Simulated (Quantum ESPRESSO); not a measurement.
# HfS2 (P-3m1) in Quantum ESPRESSO: a series of runs, part 2 of 3

Quantum ESPRESSO 7.5. Earlier steps stand in the parts before.

### 3 Phonons, WC

Contents of pw.in:

```
&CONTROL
  calculation = 'scf'
  prefix = 'pwscf'
  outdir = './tmp'
  pseudo_dir = './pseudo'
  tprnfor = .true.
  tstress = .true.
  disk_io = 'low'
/
&SYSTEM
  ibrav = 0
  nat = 3
  ntyp = 2
  ecutwfc = 58
  nbnd = 19
  input_dft = 'wc'
  occupations = 'smearing'
  smearing = 'fd'
  degauss = 0.00367493
/
&ELECTRONS
  conv_thr = 6d-10
  electron_maxstep = 120
  mixing_beta = 0.5
/
ATOMIC_SPECIES
Hf   178.4900 Hf.upf
S     32.0600 S.upf
CELL_PARAMETERS angstrom
   3.6396641800    0.0000000000    0.0000000000
  -1.8198320900    3.1520416411    0.0000000000
   0.0000000000    0.0000000000    6.0555624700
ATOMIC_POSITIONS crystal
Hf     0.0000000000    0.0000000000    0.0000000000
S      0.3333333333    0.6666666667    0.2360479500
S      0.6666666667    0.3333333333    0.7639520500
K_POINTS automatic
6 6 4 0 0 1
```

Contents of relax.in:

```
&CONTROL
  calculation = 'vc-relax'
  prefix = 'pwscf'
  outdir = './tmp'
  pseudo_dir = './pseudo'
  tprnfor = .true.
  tstress = .true.
  disk_io = 'low'
  nstep = 40
  forc_conv_thr = 0.0001
  etot_conv_thr = 1d-06
/
&SYSTEM
  ibrav = 0
  nat = 3
  ntyp = 2
  ecutwfc = 58
  nbnd = 19
  input_dft = 'wc'
  occupations = 'smearing'
  smearing = 'fd'
  degauss = 0.00367493
/
&ELECTRONS
  conv_thr = 6d-10
  electron_maxstep = 120
  mixing_beta = 0.5
/
&IONS
  ion_dynamics = 'bfgs'
/
&CELL
  cell_dynamics = 'bfgs'
  press = 0
  press_conv_thr = 0.2
/
ATOMIC_SPECIES
Hf   178.4900 Hf.upf
S     32.0600 S.upf
CELL_PARAMETERS angstrom
   3.6396641800    0.0000000000    0.0000000000
  -1.8198320900    3.1520416411    0.0000000000
   0.0000000000    0.0000000000    6.0555624700
ATOMIC_POSITIONS crystal
Hf     0.0000000000    0.0000000000    0.0000000000
S      0.3333333333    0.6666666667    0.2360479500
S      0.6666666667    0.3333333333    0.7639520500
K_POINTS automatic
6 6 4 0 0 1
```

Contents of scf2.in:

```
&CONTROL
  calculation = 'scf'
  prefix = 'pwscf'
  outdir = './tmp'
  pseudo_dir = './pseudo'
  tprnfor = .true.
  tstress = .true.
  disk_io = 'low'
/
&SYSTEM
  ibrav = 0
  nat = 3
  ntyp = 2
  ecutwfc = 58
  nbnd = 19
  input_dft = 'wc'
  occupations = 'fixed'
/
&ELECTRONS
  conv_thr = 1d-13
  electron_maxstep = 120
  mixing_beta = 0.5
  startingpot = 'file'
  startingwfc = 'file'
/
ATOMIC_SPECIES
Hf   178.4900 Hf.upf
S     32.0600 S.upf
CELL_PARAMETERS angstrom
   3.6055082097    0.0000000000    0.0000000000
  -1.8027541049    3.1224617031    0.0000000000
   0.0000000000    0.0000000000    5.9363700673
ATOMIC_POSITIONS crystal
Hf     0.0000000000    0.0000000000    0.0000000000
S      0.3333333333    0.6666666667    0.2438173210
S      0.6666666667    0.3333333333    0.7561826790
K_POINTS automatic
6 6 4 0 0 1
```

Contents of ph.in:

```
phonons of HfS2
&INPUTPH
  prefix = 'pwscf'
  outdir = './tmp'
  tr2_ph = 1d-16
  fildyn = 'dyn'
  niter_ph = 60
  alpha_mix(1) = 0.7
  epsil = .true.
/
0.0000000000 0.0000000000 0.0000000000
```

Contents of dynmat.in:

```
&INPUT
  fildyn = 'dyn'
  asr = 'crystal'
  lperm = .true.
  filout = 'dynmat.disp'
  fileig = 'dynmat.eig'
/
```

Contents of dynmat_lo.in:

```
&INPUT
  fildyn = 'dyn'
  asr = 'crystal'
  filout = 'dynmat_lo.disp'
  fileig = 'dynmat_lo.eig'
  q(1) = 0
  q(2) = 0
  q(3) = 1
/
```

Potentials or basis: PseudoDojo 0.4.1 SR PBE standard.

Started as:

```console
$ OMP_NUM_THREADS=1 pw.x -in pw.in > pw.out
$ OMP_NUM_THREADS=1 pw.x -in relax.in > relax.out
$ OMP_NUM_THREADS=1 pw.x -in scf2.in > scf2.out
$ OMP_NUM_THREADS=1 ph.x -in ph.in > ph.out
$ OMP_NUM_THREADS=1 dynmat.x -in dynmat.in > dynmat.out
$ OMP_NUM_THREADS=1 dynmat.x -in dynmat_lo.in > dynmat_lo.out
```

pw.out:

```text
This program is part of the open-source Quantum ESPRESSO suite
     for quantum simulation of materials; please cite
         "P. Giannozzi et al., J. Phys.:Condens. Matter 21 395502 (2009);
         "P. Giannozzi et al., J. Phys.:Condens. Matter 29 465901 (2017);
         "P. Giannozzi et al., J. Chem. Phys. 152 154105 (2020);
     in publications or presentations arising from this work. More details at

     IMPORTANT: XC functional enforced from input :
     Exchange-correlation= WC
                           (   1   4  11   4   0   0   0)
     Any further DFT definition will be discarded
     Please, verify this is what you really want

     Message from routine setup:
     using ibrav=0 with symmetry is DISCOURAGED, use correct ibrav instead

     G-vector sticks info
     --------------------
     sticks:   dense  smooth     PW     G-vecs:    dense   smooth      PW
     Sum         757     757    223                27991    27991    4453

     Using Slab Decomposition

     bravais-lattice index     =            0
[... 286 lines left out ...]

          k =-0.1667 0.4811-0.2254 (  3496 PWs)   bands (ev):

   -55.1826 -23.9502 -23.8542 -23.8495  -5.0063  -4.7746   2.2578   3.1491
     4.0872   4.4582   4.7565   5.3837   8.7192   9.9965  10.6488  12.1317
    13.4551  13.8162  14.2851

     the Fermi energy is     7.2041 ev

!    total energy              =    -157.13154168 Ry
     estimated scf accuracy    <          2.9E-11 Ry
     smearing contrib. (-TS)   =      -0.00000007 Ry
     internal energy E=F+TS    =    -157.13154161 Ry

     The total energy is F=E-TS. E is the sum of the following terms:
     one-electron contribution =     -59.96421493 Ry
     hartree contribution      =      36.97015834 Ry
     xc contribution           =     -41.02074452 Ry
     ewald contribution        =     -93.11674049 Ry

     convergence has been achieved in  10 iterations

     Forces acting on atoms (cartesian axes, Ry/au):

     atom    1 type  1   force =     0.00000000    0.00000000    0.00000000
     atom    2 type  2   force =     0.00000000    0.00000000    0.00121122
     atom    3 type  2   force =     0.00000000    0.00000000   -0.00121122

     Total force =     0.001713     Total SCF correction =     0.000000

     Computing stress (Cartesian axis) and pressure

          total   stress  (Ry/bohr**3)                   (kbar)     P=       -9.10
  -0.00009257   0.00000000   0.00000000          -13.62        0.00        0.00
   0.00000000  -0.00009257   0.00000000            0.00      -13.62        0.00
   0.00000000   0.00000000  -0.00000041            0.00        0.00       -0.06

=------------------------------------------------------------------------------=
   JOB DONE.
=------------------------------------------------------------------------------=
```

relax.out:

```text
This program is part of the open-source Quantum ESPRESSO suite
     for quantum simulation of materials; please cite
         "P. Giannozzi et al., J. Phys.:Condens. Matter 21 395502 (2009);
         "P. Giannozzi et al., J. Phys.:Condens. Matter 29 465901 (2017);
         "P. Giannozzi et al., J. Chem. Phys. 152 154105 (2020);
[... 595 lines left out ...]
   0.00000000  -0.00000028   0.00000000            0.00       -0.04        0.00
  -0.00000000  -0.00000000  -0.00000036           -0.00       -0.00       -0.05

=------------------------------------------------------------------------------=
   JOB DONE.
=------------------------------------------------------------------------------=
```

scf2.out:

```text
This program is part of the open-source Quantum ESPRESSO suite
     for quantum simulation of materials; please cite
         "P. Giannozzi et al., J. Phys.:Condens. Matter 21 395502 (2009);
         "P. Giannozzi et al., J. Phys.:Condens. Matter 29 465901 (2017);
         "P. Giannozzi et al., J. Chem. Phys. 152 154105 (2020);
[... 288 lines left out ...]
  -0.00000000  -0.00000028  -0.00000000           -0.00       -0.04       -0.00
   0.00000000   0.00000000  -0.00000036            0.00        0.00       -0.05

=------------------------------------------------------------------------------=
   JOB DONE.
=------------------------------------------------------------------------------=
```

Results:

```yaml
Free_energy: -2137.8907 eV
Relaxed_volume: 22.28 Å³/atom
Relaxed_cell: a = 3.606 Å, b = 3.606 Å, c = 5.936 Å, α = 90.00°, β = 90.00°, γ = 120.00°
Space_group_after_relaxing_to_0.05_Å: P-3m1 (No. 164)
Pressure_after_relaxing: 0.0 GPa
Electronic_dielectric_tensor_diagonal: 12.84, 12.84, 5.28
Born_charges_mean_of_the_diagonal: Hf +5.59; S -2.94 e
Highest_phonon_frequency_at_Γ_LO-TO_splitting_left_out: 322 cm⁻¹
Static_dielectric_tensor_diagonal: 58.17, 58.17, 5.88
```

The path:
| step | energy change (eV) | largest force (eV/Å) | pressure (GPa) | volume (Å³) |
| --- | --- | --- | --- | --- |
| 1 | 0.0000 | 0.0311 | -0.91 | 69.47 |
| 2 | -0.0023 | 0.0712 | -0.48 | 69.15 |
| 3 | -0.0045 | 0.0931 | -0.01 | 68.73 |
| 4 | -0.0055 | 0.0720 | 0.20 | 68.41 |
| 5 | -0.0058 | 0.0391 | 0.11 | 68.38 |
| 6 | -0.0059 | 0.0123 | -0.03 | 68.40 |
| 7 | -0.0059 | 0.0045 | -0.08 | 68.40 |
| 8 | -0.0060 | 0.0012 | -0.12 | 68.38 |
| 9 | -0.0061 | 0.0061 | -0.16 | 68.33 |
| 10 | -0.0062 | 0.0110 | -0.19 | 68.26 |
| 11 | -0.0063 | 0.0159 | -0.22 | 68.15 |
| 12 | -0.0065 | 0.0209 | -0.24 | 67.97 |
| 13 | -0.0068 | 0.0253 | -0.26 | 67.69 |
| 14 | -0.0071 | 0.0274 | -0.24 | 67.26 |
| 15 | -0.0072 | 0.0220 | -0.16 | 66.82 |
| 16 | -0.0072 | 0.0158 | -0.11 | 66.84 |
| 17 | -0.0073 | 0.0001 | 0.00 | 66.82 |
| 18 | -0.0073 | 0.0000 | 0.00 | 66.83 |

Final structure:
```xyz
3
Lattice="3.6055 0.0000 0.0000 -1.8028 3.1225 0.0000 0.0000 0.0000 5.9364" Properties=species:S:1:pos:R:3 pbc="T T T"
Hf    0.0000    0.0000    0.0000
S     0.0000    2.0816    1.4474
S     1.8028    1.0408    4.4890
```

Phonon frequencies in cm⁻¹ (negative: imaginary):
| q point | frequencies |
| --- | --- |
| (0.000, 0.000, 0.000) | -2 3 3 141 141 256 256 303 322 |

Electronic dielectric tensor:
```
12.84  0.00  0.00
 0.00 12.84  0.00
 0.00  0.00  5.28
```

Born effective charge tensors (e):
atom 1, Hf
```
7.44 0.00 0.00
0.00 7.44 0.00
0.00 0.00 1.88
```
atom 2, S
```
-3.94  0.00  0.00
 0.00 -3.94  0.00
 0.00  0.00 -0.94
```
atom 3, S
```
-3.94  0.00  0.00
 0.00 -3.94  0.00
 0.00  0.00 -0.94
```

Optical modes at Γ, degenerate ones joined, polar ones without the macroscopic field:
```csv
cm⁻¹,components,symmetry,active in,"IR intensity, summed ((D/Å)²/amu)"
141,2,Eu,IR,56.24
256,2,Eg,Raman,0.00
303,1,A2u,IR,1.73
322,1,A1g,Raman,0.00
```

Zone-centre frequencies without and with the macroscopic field along z (cm⁻¹):
```csv
,optical modes in rising order
without,141 141 256 256 303 322
with the field,141 141 256 256 320 322
```

Static dielectric tensor, electrons and zone-centre modes:
```
58.17  0.00  0.00
 0.00 58.17  0.00
 0.00  0.00  5.88
```

Caveat: the mesh is thin for the dielectric tensor, Born charges and intensities, which usually come out too large; the potentials were made for another functional, which shifts forces and pressure; the layers were relaxed without a dispersion term, so their spacing and the soft interlayer modes are unreliable; the Born charges break their sum rule by 0.29 e, a sign of too thin a mesh; this functional lacks dispersion, which binds the layers, so the pressure and a relaxed spacing across them are unreliable. The run has no spin-orbit coupling, so splittings on Hf are missing.

### 4 Phonons, AM05

pw.in: that of step 3 with these lines changed.

```diff
@@ -15,3 +15,3 @@
   nbnd = 19
-  input_dft = 'wc'
+  input_dft = 'XC-000I-000I-120L-135L-000I-000I'
   occupations = 'smearing'
```

relax.in: that of step 3 with these lines changed.

```diff
@@ -1,3 +1,3 @@
 &CONTROL
-  calculation = 'vc-relax'
+  calculation = 'relax'
   prefix = 'pwscf'
@@ -18,3 +18,3 @@
   nbnd = 19
-  input_dft = 'wc'
+  input_dft = 'XC-000I-000I-120L-135L-000I-000I'
   occupations = 'smearing'
@@ -30,7 +30,2 @@
   ion_dynamics = 'bfgs'
-/
-&CELL
-  cell_dynamics = 'bfgs'
-  press = 0
-  press_conv_thr = 0.2
 /
```

Contents of scf2.in:

```
&CONTROL
  calculation = 'scf'
  prefix = 'pwscf'
  outdir = './tmp'
  pseudo_dir = './pseudo'
  tprnfor = .true.
  tstress = .true.
  disk_io = 'low'
/
&SYSTEM
  ibrav = 0
  nat = 3
  ntyp = 2
  ecutwfc = 58
  nbnd = 19
  input_dft = 'XC-000I-000I-120L-135L-000I-000I'
  occupations = 'fixed'
/
&ELECTRONS
  conv_thr = 1d-13
  electron_maxstep = 120
  mixing_beta = 0.5
  startingpot = 'file'
  startingwfc = 'file'
/
ATOMIC_SPECIES
Hf   178.4900 Hf.upf
S     32.0600 S.upf
CELL_PARAMETERS angstrom
   3.6396641800    0.0000000000    0.0000000000
  -1.8198320900    3.1520416411    0.0000000000
   0.0000000000    0.0000000000    6.0555624700
ATOMIC_POSITIONS crystal
Hf     0.0000000000    0.0000000000    0.0000000000
S      0.3333333333    0.6666666667    0.2352287177
S      0.6666666667    0.3333333333    0.7647712823
K_POINTS automatic
6 6 4 0 0 1
```

ph.in is that of step 3.

dynmat.in is that of step 3.

dynmat_lo.in is that of step 3.

Potentials or basis: PseudoDojo 0.4.1 SR PBE standard.

Started as:

```console
$ OMP_NUM_THREADS=1 pw.x -in pw.in > pw.out
$ OMP_NUM_THREADS=1 pw.x -in relax.in > relax.out
$ OMP_NUM_THREADS=1 pw.x -in scf2.in > scf2.out
$ OMP_NUM_THREADS=1 ph.x -in ph.in > ph.out
$ OMP_NUM_THREADS=1 dynmat.x -in dynmat.in > dynmat.out
$ OMP_NUM_THREADS=1 dynmat.x -in dynmat_lo.in > dynmat_lo.out
```

pw.out:

```text
This program is part of the open-source Quantum ESPRESSO suite
     for quantum simulation of materials; please cite
         "P. Giannozzi et al., J. Phys.:Condens. Matter 21 395502 (2009);
         "P. Giannozzi et al., J. Phys.:Condens. Matter 29 465901 (2017);
         "P. Giannozzi et al., J. Chem. Phys. 152 154105 (2020);
     in publications or presentations arising from this work. More details at

     IMPORTANT: XC functional enforced from input :
     Exchange-correlation= XC-000I-000I-120L-135L-000I-000I
                           (   0   0 120 135   0   0   0)
     Any further DFT definition will be discarded
     Please, verify this is what you really want

     Message from routine setup:
     using ibrav=0 with symmetry is DISCOURAGED, use correct ibrav instead

     G-vector sticks info
     --------------------
     sticks:   dense  smooth     PW     G-vecs:    dense   smooth      PW
[... 300 lines left out ...]
    13.4722  14.0753  15.0054

          k =-0.1667 0.4811-0.2254 (  3496 PWs)   bands (ev):

   -55.0356 -23.8403 -23.7495 -23.7398  -4.9327  -4.7006   2.3348   3.2258
     4.1596   4.5324   4.8221   5.4539   8.8031  10.0876  10.7445  12.2344
    13.5871  13.9121  14.3975

     the Fermi energy is     7.2789 ev

!    total energy              =    -156.77493343 Ry
     estimated scf accuracy    <          6.3E-11 Ry
     smearing contrib. (-TS)   =      -0.00000006 Ry
     internal energy E=F+TS    =    -156.77493337 Ry

     The total energy is F=E-TS. E is the sum of the following terms:
     one-electron contribution =     -59.97925535 Ry
     hartree contribution      =      36.98286775 Ry
     xc contribution           =     -40.66180528 Ry
     ewald contribution        =     -93.11674049 Ry

     convergence has been achieved in  10 iterations

     Forces acting on atoms (cartesian axes, Ry/au):

     atom    1 type  1   force =     0.00000000    0.00000000    0.00000000
     atom    2 type  2   force =     0.00000000   -0.00000000   -0.00227436
     atom    3 type  2   force =     0.00000000    0.00000000    0.00227436

     Total force =     0.003216     Total SCF correction =     0.000020

     Computing stress (Cartesian axis) and pressure

          total   stress  (Ry/bohr**3)                   (kbar)     P=       -8.49
  -0.00009783   0.00000000   0.00000000          -14.39        0.00        0.00
   0.00000000  -0.00009783   0.00000000            0.00      -14.39        0.00
   0.00000000   0.00000000   0.00002243            0.00        0.00        3.30

=------------------------------------------------------------------------------=
   JOB DONE.
=------------------------------------------------------------------------------=
```

relax.out:

```text
This program is part of the open-source Quantum ESPRESSO suite
     for quantum simulation of materials; please cite
         "P. Giannozzi et al., J. Phys.:Condens. Matter 21 395502 (2009);
         "P. Giannozzi et al., J. Phys.:Condens. Matter 29 465901 (2017);
         "P. Giannozzi et al., J. Chem. Phys. 152 154105 (2020);
[... 1247 lines left out ...]
Hf              -0.0000000000        0.0000000000        0.0000000000
S                0.3333333333        0.6666666667        0.2352287177
S                0.6666666667        0.3333333333        0.7647712823
End final coordinates

=------------------------------------------------------------------------------=
   JOB DONE.
=------------------------------------------------------------------------------=
```

Results:

```
Free energy                                             : -2133.0319 eV
Pressure after relaxing                                 : -0.6 GPa
Electronic dielectric tensor (diagonal)                 : 11.65, 11.65, 4.57
Born charges (mean of the diagonal)                     : Hf +5.44; S -2.85 e
Highest phonon frequency at Γ, LO-TO splitting left out : 316 cm⁻¹
Static dielectric tensor (diagonal)                     : 54.05, 54.05, 5.07
```

Stress tensor (GPa, compression positive):
```
-1.21  0.00  0.00
 0.00 -1.21  0.00
 0.00  0.00  0.70
```

The path:
| step | energy change (eV) | largest force (eV/Å) | pressure (GPa) |
| --- | --- | --- | --- |
| 1 | 0.0000 | 0.0585 | -0.85 |
| 2 | -0.0001 | 0.0443 | -0.78 |
| 3 | -0.0002 | 0.0287 | -0.71 |
| 4 | -0.0003 | 0.0053 | -0.60 |
| 5 | -0.0003 | 0.0000 | -0.57 |

Final structure:
```xyz
3
Lattice="3.6397 0.0000 0.0000 -1.8198 3.1520 0.0000 0.0000 0.0000 6.0556" Properties=species:S:1:pos:R:3 pbc="T T T"
Hf    0.0000    0.0000    0.0000
S     0.0000    2.1014    1.4244
S     1.8198    1.0507    4.6311
```

Levels at points of the mesh, in eV from the valence-band top:
```csv
k point,band 9,band 10,band 11,band 12,band 13,band 14,band 15,band 16
"(0.00, 0.00, 0.12)",-2.74,-0.24,0.00,0.00,2.02,2.02,2.79,5.68
```

Phonon frequencies in cm⁻¹ (negative: imaginary):
| q point | frequencies |
| --- | --- |
| (0.000, 0.000, 0.000) | -4 -3 -3 140 140 256 256 298 316 |

Electronic dielectric tensor:
```
11.65  0.00  0.00
 0.00 11.65  0.00
 0.00  0.00  4.57
```

Born effective charge tensors (e):
atom 1, Hf
```
7.31 0.00 0.00
0.00 7.31 0.00
0.00 0.00 1.72
```
atom 2, S
```
-3.84  0.00  0.00
 0.00 -3.84  0.00
 0.00  0.00 -0.86
```
atom 3, S
```
-3.84  0.00  0.00
 0.00 -3.84  0.00
 0.00  0.00 -0.86
```

Optical modes at Γ, degenerate ones joined, polar ones without the macroscopic field:
| cm⁻¹ | components | symmetry | active in | IR intensity, summed ((D/Å)²/amu) |
| --- | --- | --- | --- | --- |
| 140 | 2 | Eu | IR | 54.01 |
| 256 | 2 | Eg | Raman | 0.00 |
| 298 | 1 | A2u | IR | 1.44 |
| 316 | 1 | A1g | Raman | 0.00 |

Zone-centre frequencies without and with the macroscopic field along z (cm⁻¹):
```tsv
	optical modes in rising order
without	140 140 256 256 298 316
with the field	140 140 256 256 314 316
```

Static dielectric tensor, electrons and zone-centre modes:
```
54.05  0.00  0.00
 0.00 54.05  0.00
 0.00  0.00  5.07
```

Caveat: the mesh is thin for the dielectric tensor, Born charges and intensities, which usually come out too large; the potentials were made for another functional, which shifts forces and pressure; the Born charges break their sum rule by 0.25 e, a sign of too thin a mesh; this functional lacks dispersion, which binds the layers, so the pressure and a relaxed spacing across them are unreliable. The run has no spin-orbit coupling, so splittings on Hf are missing.

(Part 2 of 3 ends here.)
